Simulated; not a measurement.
## Si: the effect of functional

Si:

```
CELL_PARAMETERS angstrom
-1.60493 1.60493 1.30249
1.60493 -1.60493 1.30249
1.60493 1.60493 -1.30249
ATOMIC_POSITIONS crystal
Si 0.00000 0.00000 0.00000
```

This isn't the form of Si at room conditions, which is diamond.

The cell isn't the ideal one: volume scaled by 0.96.

Alike in all runs:

| Quantity | Value |
| --- | --- |
| Program | unnamed code |
| Task | single point |
| Potentials or basis | all-electron LAPW, scalar-relativistic |
| Basis error allowed | 0.001 eV/atom |
| k mesh | 13 × 13 × 13 |
| Occupations | fermi-dirac, width 0.05 eV |
| Spin | no spin polarisation |

| functional | cutoff | pressure (GPa) |
| --- | --- | --- |
| LDA | 160 eV (chosen from the basis error) | 4.2 |
| PBEsol | 159 eV (chosen from the basis error) | ? |
| r2SCAN | 159 eV (chosen from the basis error) | 4.1 |

Q: What does the run with functional PBEsol give?

A: Pressure 5.5 GPa.

Wall times: LDA single point, 8.1 s; PBEsol single point, 8.4 s; r2SCAN single point, 10 s. They ran on one thread of Arm Neoverse N1. The times give a sense of scale, and aren't a controlled comparison. The hosts were shared, and the program was a development build.
